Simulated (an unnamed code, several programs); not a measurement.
A 5-atom cell of Ba2ZnN2 started from a crystallographic database, relaxed with r2SCAN in the unnamed code (plane waves, PAW): the symmetry is I4/mmm (No. 139, tetragonal); conventional cell a = 4.174 Å, c = 12.906 Å, 22.49 Å³ an atom. Ba is surrounded by 5 N at 2.63–2.96 Å; Zn is surrounded by 2 N at 1.82 Å; N is surrounded by 1 Zn at 1.82 Å and 5 Ba at 2.63–2.96 Å. The cell was then scaled with its shape and fractional coordinates held, which makes it stiffer than a relaxed compression. Calculated for a static, non-magnetic cell.

```csv
V (Å³/atom),E (meV/atom)
21.141,19.34
21.816,4.57
22.491,0.00
23.840,15.63
```

**Question.** Pass a cubic E = c₀ + c₁u + c₂u² + c₃u³, with u = V − 22.322 Å³, through these points.

**Answer.** c₀ = 0.27, c₁ = -3.244, c₂ = 9.999, c₃ = -0.7869 (meV and Å³).

**Question.** Where is the minimum, and what bulk modulus follows?

**Answer.** dE/du = 0 at u = +0.165, so V₀ = 22.49 Å³. B = V₀ d²E/dV² = 22.49 × (2c₂ + 6c₃u) = 22.49 × 19.217 = 432 meV/Å³, and 1 meV/Å³ is 0.16022 GPa: 69 GPa. A third-order Birch-Murnaghan fit to all five points gives 22.49 Å³ and 69 GPa.

**Question.** Predict the energy and the pressure at the withheld volume, 23.166 Å³.

**Answer.** With u = +0.844: E ≈ 4.18 meV and P = −dE/dV ≈ -1.92 GPa. The run gives 4.11 meV and, from its stress, -1.90 GPa.

Cost: 5 of the runs behind this (r2SCAN single point; inputs of 5 atoms) took 12 to 14 s of wall time each (median 12 s), on 2 threads of Arm Neoverse V2. Launch command: `dft run input.yaml --threads 2 --pin off --max-ram 3686MiB --backend cpu --events-out ev --progress --plain --runs-dir out`. The hosts were shared, so the times are rough. The unnamed code was a development build.
